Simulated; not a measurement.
## Pressure against volume: TiGa

```xyz
2
Lattice="2.7960 0.0000 0.0000 0.0000 2.7960 0.0000 0.0000 0.0000 3.9529" Properties=species:S:1:pos:R:3 pbc="T T T"
Ti    1.3980    1.3980    1.9764
Ga    0.0000    0.0000    0.0000
```

Structure from Materials Project entry mp-2767 (possibly hypothetical), not relaxed further.

Spin polarisation is left out, and whether a magnetic state lies lower isn't shown here.

Levels of theory: DFT, r2SCAN, all-electron LAPW, scalar-relativistic; DFT, r2SCAN, PAW with the program's default frozen-core files, scalar-relativistic.

For LAPW: a Γ-centred 15×15×10 k mesh, Fermi–Dirac smearing of 0.05 eV, basis error target 0.25 meV/atom, no spin polarisation. PAW takes a cutoff of 500 eV at this cell (files made with PBE, cores remade for this functional). The runs share mesh, smearing and spin set-up. Plane-wave (PAW) pressures include the program's estimate of the Pulay term.

The cell above is scaled evenly, with fractional coordinates and shape held.

(1) Estimate the equilibrium volume and bulk modulus that LAPW (all electrons) gives for this fixed shape.

Results:

(1) V0 = 15.44 Å³/atom, B0 = 127 GPa, B0′ = 4.3, from a third-order Birch–Murnaghan fit to these pressures:
```
V/V(cell)  V (Å³/atom)  P, LAPW (GPa)  P, PAW (GPa)  free energy over the lowest listed, PAW (meV/atom)
   0.9405       14.531           8.76          8.75                                                23.4
   0.9800       15.142           2.56          2.55                                                 2.3
   1.0000       15.451          -0.11         -0.11                                                 0.0
   1.0200       15.760          -2.49         -2.50                                                 2.6
   1.0600       16.378          -6.61         -6.61                                                20.4
```

Run times: 10 timed runs behind this (inputs of 2 atoms) needed 14 to 66 s of wall time each (median 37 s), on one thread (processor not recorded). The program was a development build.
